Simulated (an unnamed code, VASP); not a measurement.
# Two plane-wave programs on CaNiH3

```
Ca Ni H
1.0
     3.50427    0.00000    0.00000
     0.00000    3.50427    0.00000
     0.00000    0.00000    3.50427
Ca Ni H
1 1 3
Direct
  0.50000 0.50000 0.50000
  0.00000 0.00000 0.00000
  0.50000 0.00000 0.00000
  0.00000 0.50000 0.00000
  0.00000 0.00000 0.50000
```

Alike in both runs: task single point; functional PBE; k mesh 6 × 6 × 6; occupations gaussian, width 0.1 eV; no spin polarisation.

|  | VASP | unnamed code |
| --- | --- | --- |
| version | VASP 6.6.1 | unnamed code |
| potentials or method | VASP PAW PBE potentials, release 64 (Ca_sv, Ni, H) | scalar-relativistic, plane waves, PAW |
| plane-wave cutoff (eV) | 520 | 420 |
| valence electrons in the cell | 23 | 31 |

|  | VASP | unnamed code | unnamed code less VASP |
| --- | --- | --- | --- |
| gap on the k mesh at the Fermi level (eV) | none | none | - |
| pressure (GPa) | 1.8 | 1.9 | +0.01 |

A gap of «none» marks a metal or a gap that the smearing closes. The functional is the same, so the differences come from potentials, cutoffs and numerics. The two sets of potentials don't hold the same shells in valence.

Spin polarisation is off, so any magnetic state and its effect on volume and gap are missing.

Time and hardware:

|  | VASP | unnamed code |
| --- | --- | --- |
| wall time | not given | 1.1 s |
| run on | 1 core | 1 thread |
| processor | AMD EPYC 7R43 (Zen 3) | Arm Neoverse V2 |
| launch command | `mpirun -np 1 vasp_std > vasp.out` | `dft run input.yaml --threads 1 --pin off --max-ram 2048MiB --backend cpu --events-out ev --progress --plain --runs-dir out` |

Each run was timed once on a host shared with other jobs, which can slow it. A time includes anything else that the run computed. The unnamed code was a development build. These times show the scale of the cost.
